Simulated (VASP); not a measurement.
GdIn3:

```
Gd In
1.0
     4.63934    0.00000    0.00000
     0.00000    4.63934    0.00000
     0.00000    0.00000    4.63934
Gd In
1 3
Direct
  0.00000 0.00000 0.00000
  0.50000 0.50000 0.00000
  0.00000 0.50000 0.50000
  0.50000 0.00000 0.50000
```

The cell comes from a database or a generator and needn't be the stable form of this composition.

| Property | Result |
| --- | --- |
| Program | VASP 6.6.1 |
| Task | relaxation of cell and atoms |
| Functional | revPBE |
| Potentials or basis | VASP PAW PBE potentials, release 64 (Gd, In_d) |
| Cutoff | 600 eV |
| k mesh | 5 × 5 × 5 |
| Occupations | fermi-dirac, width 0.05 eV |
| Spin | collinear spin, ferromagnetic start |
| Starting moments | [7.0, 0.0, 0.0, 0.0] μB |

At the start: pressure 2.6 GPa; volume 24.96 Å³/atom.

Where does the relaxation end?

Over 3 steps the energy falls by 9.8 meV/atom and the volume is 26.24 Å³/atom (+5.1 %); space group Pm-3m (No. 221, to 0.05 Å); moment 6.92 μB per cell.

Step by step:
```
step  energy change (eV)  largest force (eV/Å)  pressure (GPa)  volume (Å³)
   1              0.0000                0.0000            2.59        99.85
   2             -0.0381                0.0000           -0.36       105.80
   3             -0.0391                0.0000           -0.01       104.94
```

Final structure:
```
Gd In
1.0
     4.71681    0.00000    0.00000
     0.00000    4.71681    0.00000
     0.00000    0.00000    4.71681
Gd In
1 3
Direct
  0.00000 0.00000 0.00000
  0.50000 0.50000 0.00000
  0.00000 0.50000 0.50000
  0.50000 0.00000 0.50000
```

Caveat: the PAW data sets were made with another functional, which shifts forces and pressure a little; without U or exact exchange the f levels are misplaced, which can shift volumes.

Timing: the revPBE cell relaxation behind this (4 atoms in its input) needed 17 min of wall time on one MPI rank of Intel Xeon 6975P-C (Granite Rapids). Launch command: `mpirun -np 1 vasp_std > vasp.out`. The host was shared with other jobs.
